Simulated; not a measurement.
Crystal: SnS2 (Berndtite-2T).

```
Sn S
1.0
     3.63900    0.00000    0.00000
    -1.81950    3.15147    0.00000
     0.00000    0.00000    5.86800
Sn S
1 2
Cartesian
  0.0000 0.0000 0.0000
  1.8195 1.0505 4.4010
  0.0000 2.1010 1.4670
```

| Item | Value |
| --- | --- |
| Program | unnamed code |
| Task | relaxation of cell and atoms |
| Functional | RPBE |
| Dispersion | D3(BJ) |
| Potentials or basis | built-in PAW |
| Cutoff | 420 eV (not typed: the program's choice for these potentials) |
| k mesh | 8 × 8 × 5 |
| Occupations | fermi-dirac, width 0.05 eV |
| Spin | no spin polarisation |

At the start: volume 22.43 Å³/atom.

Problem. Where does the relaxation end?

Solution. It ends after 7 steps and the volume is 19.21 Å³/atom (-14.3 %); space group P-3m1 (No. 164, to 0.05 Å).

Step by step:
| step | energy change (eV) | largest force (eV/Å) | volume (Å³) |
| --- | --- | --- | --- |
| 1 | 0.0000 | 0.1984 | 67.30 |
| 2 | -0.1309 | 0.0838 | 59.63 |
| 3 | -0.1557 | 0.0038 | 58.70 |
| 4 | -0.1596 | 0.0253 | 56.62 |
| 5 | -0.1618 | 0.0011 | 57.81 |
| 6 | -0.1620 | 0.0007 | 57.64 |
| 7 | -0.1593 | 0.0022 | 57.64 |

Final structure:
```cif
data_structure
_symmetry_space_group_name_H-M 'P 1'
_symmetry_Int_Tables_number 1
_cell_length_a 3.5049
_cell_length_b 3.5049
_cell_length_c 5.4183
_cell_angle_alpha 90.000
_cell_angle_beta 90.000
_cell_angle_gamma 120.000
_cell_volume 57.64
loop_
_atom_site_label
_atom_site_type_symbol
_atom_site_fract_x
_atom_site_fract_y
_atom_site_fract_z
_atom_site_occupancy
Sn1 Sn 0.00000 0.00000 0.00000 1
S1 S 0.66667 0.33333 0.72474 1
S2 S 0.33333 0.66667 0.27526 1
```

Caveat: the plane-wave basis is chosen anew once the cell has moved, so the energies of steps on either side of that aren't comparable; the volume moved by -14 % from the deposited cell, more than functionals usually miss; the PAW data sets come from PBE, with cores solved anew for the run's functional, which leaves a small shift of forces and pressure.

Cost: the RPBE+D3(BJ) cell relaxation behind this (3 atoms in its input) needed 19 s of wall time on 2 threads of Intel Xeon at 2.5 GHz (Skylake/Cascade Lake), with a peak memory of 0.41 GiB. The command was `dft run input.yaml --threads 2 --pin off --max-ram 5632MiB --backend cpu --events-out ev --progress --plain --runs-dir out`. The host was shared with other jobs. The program was a development build.
